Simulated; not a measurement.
# BaSi: what symmetry allows forces and stress to be

```
Ba Si
1.0
     2.40163   -6.15676    0.00000
     2.40163    6.15676    0.00000
     0.00000    0.00000    4.01570
Ba Si
2 2
Direct
  0.15177 0.84823 0.25000
  0.86239 0.13761 0.75000
  0.44963 0.55037 0.25000
  0.53621 0.46379 0.75000
```

All numbers below come from DFT PBE, scalar-relativistic, plane waves, PAW.

Settings: cutoff 420 eV, Γ-centred mesh 10×10×10 on the computed 4-atom cell, Gaussian smearing of 0.10 eV; no spin polarisation.

This distorted cell has space group Amm2, with 4 operations.

Problem. Without a calculation: in which directions can each atom feel a force?

Solution. A force must be left unchanged by every operation that keeps its atom in place, so it lies in the space that those operations leave fixed. Atoms that the group maps onto each other feel forces of one size.
| atom | site symmetry | operations at the site | equivalent to atom | allowed force (Cartesian) |
| --- | --- | --- | --- | --- |
| Ba1 | mm2 | 4 | 1 | along (0.00, 1.00, 0.00) |
| Ba2 | mm2 | 4 | 2 | along (0.00, 1.00, 0.00) |
| Si3 | mm2 | 4 | 3 | along (0.00, 1.00, 0.00) |
| Si4 | mm2 | 4 | 4 | along (0.00, 1.00, 0.00) |

That leaves 4 independent force components of 12, tied by 1 condition that the forces sum to zero, so 3 remain. A relaxation in this cell that keeps the symmetry moves the atoms in these directions alone.

Problem. And the stress tensor?

Solution. It must be invariant under the point group, which leaves 3 independent components: yz, xz, xy vanish.

Problem. Do the computed values obey this?

Solution. Yes. Forces (eV/Å):
```
Ba1  0.000  0.417  0.000
Ba2  0.000  0.324  0.000
Si3  0.000  1.639  0.000
Si4  0.000 -2.380  0.000
```

Stress (GPa, compression positive, xx yy zz yz xz xy): 2.31 3.55 6.38 0.00 0.00 0.00. The program imposes the same operations on density, forces and stress, so this confirms the analysis and is no independent test of the calculation.

Time and hardware: the PBE single point behind this (4 atoms in its input) took 75 s on one thread (processor not recorded). The program was a development build.
